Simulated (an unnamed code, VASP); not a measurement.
# Cr in VASP and in the unnamed code

```
CELL_PARAMETERS angstrom
-1.42453 1.42453 1.42453
1.42453 -1.42453 1.42453
1.42453 1.42453 -1.42453
ATOMIC_POSITIONS crystal
Cr 0.00000 0.00000 0.00000
```

Alike in both runs: task relaxation of cell and atoms; functional PBE; k mesh 20 × 20 × 20; occupations gaussian, width 0.1 eV; no spin polarisation.

|  | VASP | unnamed code |
| --- | --- | --- |
| version | VASP 6.6.1 | unnamed code |
| potentials or method | VASP PAW PBE potentials, release 64 (Cr_pv) | scalar-relativistic, plane waves, PAW |
| plane-wave cutoff (eV) | 600 | 420 |
| valence electrons in the cell | 12 | 14 |

VASP gave:

* gap on the k mesh at the Fermi level, each at its own relaxed structure (eV): none
* relaxed volume (Å³/atom): 11.52
* relaxed cell length with the largest relative difference (Å): 2.465

Estimate the unnamed code's values.

gap on the k mesh at the Fermi level, each at its own relaxed structure (eV): none; relaxed volume (Å³/atom): 11.55; relaxed cell length with the largest relative difference (Å): 2.466.

A gap of «none» marks a metal or a gap that the smearing closes. The two sets of potentials don't hold the same shells in valence.

Caveats: the run has no spin polarisation. Spin polarisation is off, so any magnetic state and its effect on volume and gap are missing.

Run times:

|  | VASP | unnamed code |
| --- | --- | --- |
| wall time | not given | 4 s |
| run on | 1 core | 1 thread |
| processor | Intel Xeon Platinum 8259CL (Skylake/Cascade Lake) | Intel Xeon 6975P-C (Granite Rapids) |
| launch command | `mpirun -np 1 vasp_std > vasp.out` | `dft run input.yaml --threads 1 --pin off --max-ram 2560MiB --backend cpu --events-out ev --progress --plain --runs-dir out` |

Each time is that of a single run on a shared host, so it is rough. The unnamed code's time covers its whole relaxation, of 3 steps. The unnamed code was a development build. These times show the scale of the cost.
